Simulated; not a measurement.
# Ni3Pt (Pm-3m): equation of state

One table from this session's results is given with a row withheld; the runs are named, their logs left out.

Computed with an electronic-structure code (DFT PBE, scalar-relativistic, plane waves, PAW, unless a step's input says otherwise).

These runs use a low cutoff (300 eV) and a coarse mesh on purpose, to show what cheap settings give: their numbers aren't properties of the material.

### The structure to begin with

Symmetry: Pm-3m, No. 221, cubic system. Conventional cell: a = 3.666 Å, b = 3.666 Å, c = 3.666 Å, α = 90.00°, β = 90.00°, γ = 90.00°. Ni (site symmetry 4/mmm) has 8 Ni at 2.59 Å and 4 Pt at 2.59 Å as nearest neighbours. Pt (site symmetry m-3m) has 12 Ni at 2.59 Å as nearest neighbours.

As a file:

```cif
data_structure
_symmetry_space_group_name_H-M 'P 1'
_symmetry_Int_Tables_number 1
_cell_length_a 3.6662
_cell_length_b 3.6662
_cell_length_c 3.6662
_cell_angle_alpha 90.000
_cell_angle_beta 90.000
_cell_angle_gamma 90.000
_cell_volume 49.28
loop_
_atom_site_label
_atom_site_type_symbol
_atom_site_fract_x
_atom_site_fract_y
_atom_site_fract_z
_atom_site_occupancy
Ni1 Ni 0.50000 0.00000 0.50000 1
Ni2 Ni 0.00000 0.50000 0.50000 1
Ni3 Ni 0.50000 0.50000 0.00000 1
Pt1 Pt 0.00000 0.00000 0.00000 1
```

An earlier run at PBE left this cell at 12.320 Å³/atom and -0.15 GPa (6×6×6 mesh).

Volume factors to run: 0.980, 1.020, 0.960, 1.040.

The first run:

File input.yaml:

```yaml
crystal:
  lattice:
    - [3.6416268628, 0.0, 0.0]
    - [0.0, 3.6416268628, 0.0]
    - [0.0, 0.0, 3.6416268628]
  atoms:
    - { symbol: Ni, position: [0.5, 0.0, 0.5], spin: 0.93 }
    - { symbol: Ni, position: [0.0, 0.5, 0.5], spin: 0.93 }
    - { symbol: Ni, position: [0.5, 0.5, 0.0], spin: 0.93 }
    - { symbol: Pt, position: [0.0, 0.0, 0.0] }
basis:
  ecutwfc: 300
  ecutrho_ratio: 4
kpoints:
  mp_grid: { grid: [6, 6, 6] }
hamiltonian:
  xc: pbe
scf:
  occupations: { method: gaussian, width: 0.05 }
output:
  forces: true
  stress: true
  eigenvalues: true
  populations: true
magnetization:
  spin_polarized: true
```

Launch:

```bash
> dft run input.yaml --threads 1 --pin off --max-ram 2560MiB --backend cpu --events-out ev --progress --plain --runs-dir out
```

Among the steps run: Volume × 0.980; Volume × 1.020; Scaling the volume by 0.960; At 1.040 of the relaxed volume.

One table of the session follows, with a row left open; its other results are not shown here.

It belongs to the step «Energy and pressure against volume». 

| volume (Å³/atom) | energy (meV/atom) | pressure (GPa) | moment of atom 1 (μB) |
| --- | --- | --- | --- |
| 11.827 | 13.35 | 8.63 | 0.73 |
| 12.073 | ? | ? | ? |
| 12.320 | 0.00 | -0.15 | 0.84 |
| 12.566 | 7.03 | -3.88 | 0.85 |
| 12.812 | 6.50 | -8.13 | 0.86 |

**Question.** Estimate the row for volume (Å³/atom) = 12.073.

Worked estimate for «energy (meV/atom)». A straight line through the neighbours (11.827, 13.35) and (12.320, 0.00) gives 13.35 + (0.00 − 13.35) × (12.073 − 11.827) / (12.320 − 11.827) = 6.69; a parabola fitted to 3 rows on both sides gives 2.11.

**Answer.** energy (meV/atom): 3.98; pressure (GPa): 4.14; moment of atom 1 (μB): 0.79. In «energy (meV/atom)» the line misses by +2.71 and the parabola by -1.87.

Caveats from the session: Warnings in the runs' records: cutoff below recommended.

Cost: 5 of the runs behind this (inputs of 4 atoms) took 6.7 to 41 s of wall time each (median 7 s), on one thread of Arm Neoverse V2. The hosts were shared, so the times are rough. The program was a development build.
